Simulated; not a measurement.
**AgAu (P-6m2), work and stress of cleavage**

Theory: DFT r2SCAN, scalar-relativistic, plane waves, PAW. Settings: plane waves to 500 eV, k-mesh 23×23×6 (Γ-centred), Gaussian smearing 0.15 eV. Spin–orbit coupling is left out, which can shift energies with elements as heavy as these. No spin polarisation. Energies are free energies at this smearing, counted from the undisturbed cell; pressure is positive in compression.

Reference structure (relaxed at this level; with this scan's settings it stands at -0.2 GPa; it needn't be the usual structure):

```
Ag Au
1.0
    -2.90447    0.00000    0.00000
    -1.45224   -2.51535    0.00000
     0.00000    0.00000    9.53998
Ag Au
2 2
Cartesian
  0.0000 0.0000 1.1925
  0.0000 0.0000 5.9625
  -2.9045 -1.6769 8.3475
  -2.9045 -1.6769 3.5775
```

The cut lies on the cell's a–b face, a (0 0 1) plane (indices in the standard cell, whose axes needn't be the Cartesian ones shown) of area 7.31 Å², between layers 2.38 Å apart. Vector c is lengthened by d along the normal with the atoms' Cartesian places fixed: one unrelaxed cut a cell. The traction is positive where the two halves pull on each other.

| d (Å) | energy (J/m²) | traction (GPa) |
| --- | --- | --- |
| 0.00 | 0.00 | -0.5 |
| 0.50 | 0.45 | 12.8 |
| 1.00 | 1.03 | 9.6 |
| 2.00 | 1.63 | 3.1 |
| 3.00 | 1.80 | 0.8 |
| 6.00 | 1.85 | 0.0 |

Task: What are the work of separation and the cleavage stress, and do they fit the universal binding curve?

Result: The energy levels off near W ≈ 1.85 J/m² (the traction is down to 0.0 GPa), the energy of the two unrelaxed faces, 0.93 J/m² each on average. The largest sampled traction is 12.8 GPa at d = 0.50 Å, and a parabola through it and its two neighbours peaks at σ_max ≈ 13.5 GPa, d ≈ 0.65 Å. The curve E = W[1 − (1 + d/ℓ)exp(−d/ℓ)] peaks in traction at d = ℓ with σ_max = W/(eℓ); with 1 J/m² per Å = 10 GPa this W and σ_max give ℓ = 0.50 Å. A parabola through that curve at the same three d peaks at 0.65 Å, against 0.65 Å here, a fair fit. Real crystals break at far lower stress, because cracks concentrate it, and on the plane of lowest W, which needn't be this one.

The cut is rigid; relaxing the faces lowers these energies and usually the stresses.

In a metal these slopes depend on the k mesh and the smearing.

Cost: 6 runs of about 20 core-minutes in all, on Arm Neoverse V2 (shared hosts).